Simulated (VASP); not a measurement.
Input of a VASP 6.6.1 run:

File INCAR:

```
SYSTEM = MgSe
  ALGO = Fast
  EDIFF = 1E-6
  ENCUT = 520
  GGA = PE
  ISIF = 2
  ISMEAR = 0
  LASPH = .TRUE.
  LCHARG = .TRUE.
  LELF = .TRUE.
  LREAL = .FALSE.
  LVHAR = .TRUE.
  LWAVE = .FALSE.
  NBANDS = 16
  NELM = 100
  PREC = Accurate
  SIGMA = 0.02
```

Contents of KPOINTS:

```
k-points
0
G
  8 8 6
  0 0 0
```

Contents of POSCAR:

```
MgSe
1.0
    2.8645114311      2.8645114311      0.0000000000
   -2.8645114311      2.8645114311      0.0000000000
    0.0000000000      0.0000000000      5.3869904540
Mg Se
2 2
Direct
    0.0000000000      0.0000000000      0.0000000000
    0.5000000000      0.5000000000      0.5000000000
    0.5000000000      0.5000000000      0.0000000000
    0.0000000000      0.0000000000      0.5000000000
```

Potentials or basis: VASP PAW PBE potentials, release 64 (Mg, Se).

Launch:

```sh
$ cat potpaw_PBE.64/Mg/POTCAR potpaw_PBE.64/Se/POTCAR > POTCAR
$ mpirun -np 1 vasp_std > vasp.out
```

**Question.** Estimate the pressure.

**Answer.** -2.8 GPa.

**Question.** Estimate the band gap on the k mesh.

**Answer.** 1.44 eV.

Stress tensor (GPa, compression positive):
```
-4.10  0.00  0.00
 0.00 -4.10  0.00
 0.00  0.00 -0.17
```

A k mesh can miss the band edges.

The PBE single point behind this (4 atoms in its input) needed 40 s (wall time) on one MPI rank of Intel Xeon Platinum 8488C (Sapphire Rapids). The host was shared, so the time is rough.
